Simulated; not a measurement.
## A point defect in LiCl

Computed with DFT PBE, scalar-relativistic, plane waves, PAW. Settings: 420 eV cutoff, 2×2×2 k-mesh, shifted by half a step, Gaussian smearing of 0.01 eV, collinear spin in charge +1, -1 alone.

Host crystal, relaxed:

```xyz
2
Lattice="0.0000 2.5745 2.5745 2.5745 0.0000 2.5745 2.5745 2.5745 0.0000" Properties=species:S:1:pos:R:3 pbc="T T T"
Li    0.0000    0.0000    0.0000
Cl    2.5745    2.5745    2.5745
```

Supercell of 32 atoms, rows in host cell vectors: 3 -1 -1; -1 3 -1; -1 -1 3. Atoms relax at the host's cell, keeping the symmetry that the supercell leaves at the site. The cell is small, so energies carry finite-size errors of tenths of an eV. The host's Kohn–Sham gap is 6.26 eV. Atoms are taken from and returned to the elements' standard states. Charged cells are corrected for image charges with the computed static dielectric tensor (mean 15.4) and aligned with the host's potential at far atoms (alignment terms reach 0.47 eV; the program doubts the alignment in some charges, where it is up to 0.41 eV). No band-filling term is added, and the Fermi level counts from the host's valence band top.

Spin-orbit coupling is left out, which matters for the bands and energies of heavy elements.

The defect is a foreign atom on a Cl site at (0.500, 0.500, 0.500) of the host cell.

```json
{"charge": "+1", "E_f at the valence band top (eV)": "1.53", "over the neutral state (eV)": "-0.33", "moment (μB)": "1.00", "largest move (Å)": "0.24", "atoms near the site": "6 Li at 2.82 Å"}
{"charge": "0", "E_f at the valence band top (eV)": "1.86", "over the neutral state (eV)": "0.00", "moment (μB)": "0.00", "largest move (Å)": "0.17", "atoms near the site": "6 Li at 2.75 Å"}
{"charge": "-1", "E_f at the valence band top (eV)": "9.01", "over the neutral state (eV)": "7.15", "moment (μB)": "1.00", "largest move (Å)": "0.17", "atoms near the site": "6 Li at 2.75 Å"}
```

Among the charges computed the stable one is +1 at the valence band top, changing to 0 at 0.33 eV. In charge -1 the extra carrier would gain by moving to a band edge of the host, so it isn't bound in the gap. In charge +1, -1 the cell has partly filled bands: a level of the defect may be part filled, the carrier may sit in the host's bands, or levels may cross between the k points, so transitions that involve it are doubtful.

(1) Which element is it? Judge by the nearest distance in charge 0 and covalent radii.
A. Y
B. N
C. Ta
D. Si
E. I

Results:

(1) E. The nearest neighbour is Li at 2.75 Å, and the summed covalent radii with Li are 2.67 Å for I, 1.99 Å for N, 2.39 Å for Si, 2.98 Å for Ta, 3.18 Å for Y, so I fits best. Bonds can miss such sums by a tenth of an ångström or more.

Cost: 7 of the runs behind this took 3.3 to 36 s of wall time each (median 12 s), on 1 to 4 threads of Arm Neoverse N1 or Arm Neoverse V2 (where recorded). For example: PBE single point, 5.5 s on 4 threads; PBE relaxation (3 runs), 12 to 36 s each on 4 threads. Launch command of the longest: `dft run input.yaml --threads 4 --pin off --max-ram 6144MiB --backend cpu --events-out ev --progress --plain --runs-dir out`. The times give a sense of scale, and aren't a controlled comparison. Some machines were shared, so the times are rough. The program was a development build.
